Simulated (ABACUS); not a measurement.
TaRu:

```
CELL_PARAMETERS angstrom
3.18700 0.00000 0.00000
0.00000 3.18700 0.00000
0.00000 0.00000 3.18700
ATOMIC_POSITIONS crystal
Ta 0.50000 0.50000 0.50000
Ru 0.00000 0.00000 0.00000
```

| Quantity | Value |
| --- | --- |
| Program | ABACUS 3.10.1 |
| Task | single point |
| Functional | PBEsol |
| Potentials or basis | PseudoDojo NC SR 0.4.1 PBEsol standard |
| Cutoff | 1143 eV |
| Density cutoff | 4572 eV |
| Basis | plane waves |
| k mesh | 8 × 8 × 8 |
| Occupations | fermi-dirac, width 0.05 eV |
| Spin | no spin polarisation |

On this cell: pressure -10.5 GPa; largest force zero by symmetry; band gap on the k mesh none (metal or under the smearing width).

The same run follows on a disturbed copy (atoms moved at random, drawn with an rms of 0.05 Å):

```xyz
2
Lattice="3.1870 0.0000 0.0000 0.0000 3.1870 0.0000 0.0000 0.0000 3.1870" Properties=species:S:1:pos:R:3 pbc="T T T"
Ta    1.5433    1.5920    1.6157
Ru   -0.0075   -0.0529    0.0197
```

Task: What changes?

Result: The energy (extrapolated to zero smearing) moves by +3.7 meV/atom; pressure -10.2 GPa; largest force 0.231 eV/Å; band gap on the k mesh none (metal or under the smearing width).

Forces on the atoms (eV/Å):
```
Ta   0.149 -0.176 -0.009
Ru  -0.149  0.176  0.009
```

Stress tensor (GPa, compression positive):
```
-10.26  -0.11   0.00
 -0.11 -10.38   0.01
  0.00   0.01 -10.01
```

Of two timed runs behind this (PBEsol single point; inputs of 2 atoms), the shorter took 17 s of wall time and the longer 2.1 min, on 4 MPI ranks of Intel Xeon at 2.5 GHz (Skylake/Cascade Lake). Launch command: `OMP_NUM_THREADS=1 mpirun -np 4 abacus > log`. The hosts were shared with other jobs, which can slow a run.
